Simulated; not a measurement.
## A series in volume per atom on ScAs

All results are calculated. Periodic Kohn-Sham DFT of a crystal at fixed atoms; pressure and stress are positive in compression; the energy is the free energy less that of spherical unpolarised free atoms; site moments are those in the method's own spheres, positive along +z.

Cell of the first row (space group Fm-3m, No. 225):
```
CELL_PARAMETERS angstrom
0.00000 2.68750 2.68750
2.68750 0.00000 2.68750
2.68750 2.68750 0.00000
ATOMIC_POSITIONS crystal
Sc 0.00000 0.00000 0.00000
As 0.50000 0.50000 0.50000
```

Settings of every row: method frozen-core PAW; functional LDA; relativity scalar; k mesh 10x10x10; filling fermi-dirac; smearing width 0.03 eV; wave cutoff 420 eV; paw set soft_2.

Atom start moment: 0 on all atoms.

Limits: PAW files made with PBE.

```
row  volume per atom (Å³)  pressure (GPa)
  1                19.411           -1.18
  2                19.824          -3.078
  3                20.237          -4.782
  4                20.443               ?
  5                 20.65          -6.313
  6                20.856          -7.018
  7                21.063          -7.687
  8                21.476          -8.922
  9                21.889          -10.03
```

Question: what pressure should row 4 give?

Worked fit of pressure. Take u = (V_r/V)^(2/3) − 1 with V_r = 20.753 Å³ an atom, which is twice the finite (Eulerian) strain; such expansions in the strain, on which the Birch-Murnaghan equation of state is built, carry the rest volume and the bulk modulus. The shown rows have u = 0.04558, 0.031, 0.01693, 0.00332, -0.0033, -0.00984, -0.02257, -0.03491. Least squares give pressure = −6.6696 + 106.397 × u + 298.03 × u² + 221 × u³ GPa; a parabola predicts inner rows, each left out in turn, worse (root mean square 0.0036 against 0.00071 GPa). The rows lie off it by 0.000, 0.000, 0.000, 0.000, -0.001, 0.001, 0.000, 0.000. The withheld row has u = 0.01008, so the fit gives −6.6696 + 106.397 × (0.01008) + 298.03 × (0.01008)² + 221 × (0.01008)³ = -5.567 GPa.

The calculation gave -5.568 GPa. The fit lies 0.001 GPa (0.011 % of the column's range) above it, one unit of the last digit.

Timing: 9 timed runs behind this (inputs of 2 atoms) took 3 to 15 s of wall time each (median 3.5 s), on one thread of Arm Neoverse V2. Launch command: `dft run input.yaml --threads 1 --pin off --max-ram 3072MiB --backend cpu --events-out ev --progress --plain --runs-dir out`. The hosts were shared, and the program was a development build.
